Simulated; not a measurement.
Here is a calculation.

input.yaml

```yaml
crystal:
  lattice:
    - [2.99455485, 0.0, 0.0]
    - [0.0, 2.99455485, 0.0]
    - [0.0, 0.0, 2.99455485]
  atoms:
    - { symbol: Ir, position: [0.5, 0.5, 0.5] }
    - { symbol: Al, position: [0.0, 0.0, 0.0] }
hamiltonian:
  xc: pbesol
  pseudopotentials: { kind: paw }
kpoints:
  mp_grid: { grid: [9, 9, 9] }
scf:
  occupations: { method: fermi_dirac, width: 0.05 }
output:
  forces: true
  stress: true
  eigenvalues: true
  write_density: true
  write_potential: true
  elf: true
  volumetric_format: npy
relax:
  f_tol: 0.01
  max_steps: 40
  cell: { stress_tol: 0.05 }
```

Potentials or basis: built-in PAW.

The run is started by

```console
$ dft run input.yaml --threads 2 --pin off --max-ram 5632MiB --backend cpu --events-out ev --progress --plain --runs-dir out
```

(1) What does it give for the relaxed volume?

(2) What does it give for the relaxed cell?

Results:

(1) 13.35 Å³/atom.

(2) a = 2.989 Å, b = 2.989 Å, c = 2.989 Å, α = 90.00°, β = 90.00°, γ = 90.00°.

Caveat: the PAW data sets come from PBE, with cores solved anew for the run's functional, which leaves a small shift of forces and pressure.

Timing: the PBEsol cell relaxation behind this (2 atoms in its input) needed 2.5 s on 2 threads of AMD EPYC 7R13 (Zen 3), with a peak memory of 0.34 GiB. The host was shared, so the time is rough. The program was a development build.
